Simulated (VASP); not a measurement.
CaH2O2: density of states with PBE

CaH2O2:

```xyz
5
Lattice="3.5433 0.0000 0.0000 -1.7717 3.0686 0.0000 0.0000 0.0000 4.8401" Properties=species:S:1:pos:R:3 pbc="T T T"
Ca    0.0000    0.0000    0.0000
O    -0.0002    2.0459    1.1331
O     1.7719    1.0228    3.7070
H    -0.0002    2.0459    2.0561
H     1.7719    1.0228    2.7840
```

```json
{
  "Program": "VASP 6.6.1",
  "Task": "density of states",
  "Functional": "PBE",
  "Potentials or basis": "VASP PAW PBE potentials, release 64 (Ca_sv, O, H)",
  "Cutoff": "520 eV",
  "k mesh": "8 × 8 × 5",
  "Occupations": "gaussian, width 0.295 eV",
  "Spin": "no spin polarisation",
  "Dipole correction": "no",
  "k mesh for the DOS": "12 × 12 × 8",
  "Occupations for the DOS": "tetrahedron",
  "Further INCAR settings": "ALGO = Normal; EDIFF = 1e-06; NBANDS = 20"
}
```

| Property | Result |
| --- | --- |
| Valence electrons inside the program's atomic spheres | Ca 8.19; O 5.18; H 0.85 |

Levels at points of the mesh, in eV from the valence-band top:
```tsv
k point	band 9	band 10	band 11	band 12	band 13	band 14	band 15	band 16
(0.00, 0.00, 0.00)	-1.18	-1.18	0.00	0.00	4.45	7.76	8.14	8.14
(0.50, 0.00, 0.00)	-2.00	-0.86	-0.69	-0.66	6.16	7.57	8.13	9.36
(0.50, 0.50, 0.00)	-2.00	-0.86	-0.69	-0.66	6.15	7.57	8.13	9.36
(0.00, 0.00, 0.50)	-1.02	-1.02	-0.21	-0.21	5.92	7.39	7.98	7.98
(0.50, 0.00, 0.50)	-1.37	-1.04	-0.98	-0.31	6.95	8.02	8.78	9.05
(0.50, 0.50, 0.50)	-1.37	-1.04	-0.98	-0.31	6.95	8.03	8.78	9.05
```

States per cell in windows of 1 eV (zero at the valence-band top; states under -8 eV left out):
```
from (eV)  total  O2_p  O3_p  Ca1_d  H4_s  H5_s  Ca1_p
     -8.0   0.00  0.00  0.00   0.00  0.00  0.00   0.00
     -7.0   0.00  0.00  0.00   0.00  0.00  0.00   0.00
     -6.0   0.44  0.11  0.11   0.01  0.04  0.04   0.00
     -5.0   3.37  0.88  0.88   0.05  0.31  0.31   0.05
     -4.0   0.18  0.05  0.05   0.00  0.02  0.02   0.00
     -3.0   0.00  0.00  0.00   0.00  0.00  0.00   0.00
     -2.0   3.59  1.06  1.06   0.12  0.01  0.01   0.03
     -1.0   4.60  1.50  1.50   0.08  0.00  0.00   0.08
      0.0   0.00  0.00  0.00   0.00  0.00  0.00   0.00
      1.0   0.00  0.00  0.00   0.00  0.00  0.00   0.00
      2.0   0.00  0.00  0.00   0.00  0.00  0.00   0.00
      3.0   0.00  0.00  0.00   0.00  0.00  0.00   0.00
      4.0   0.04  0.00  0.00   0.00  0.00  0.00   0.00
      5.0   0.31  0.02  0.02   0.01  0.00  0.00   0.00
      6.0   1.34  0.06  0.06   0.42  0.00  0.00   0.01
      7.0   3.49  0.14  0.14   1.50  0.03  0.03   0.02
```

Wall time 2.9 min on 1 thread of Intel(R) Xeon(R) Platinum 8488C (Sapphire Rapids) (shared host), peak memory 0.41 GiB.
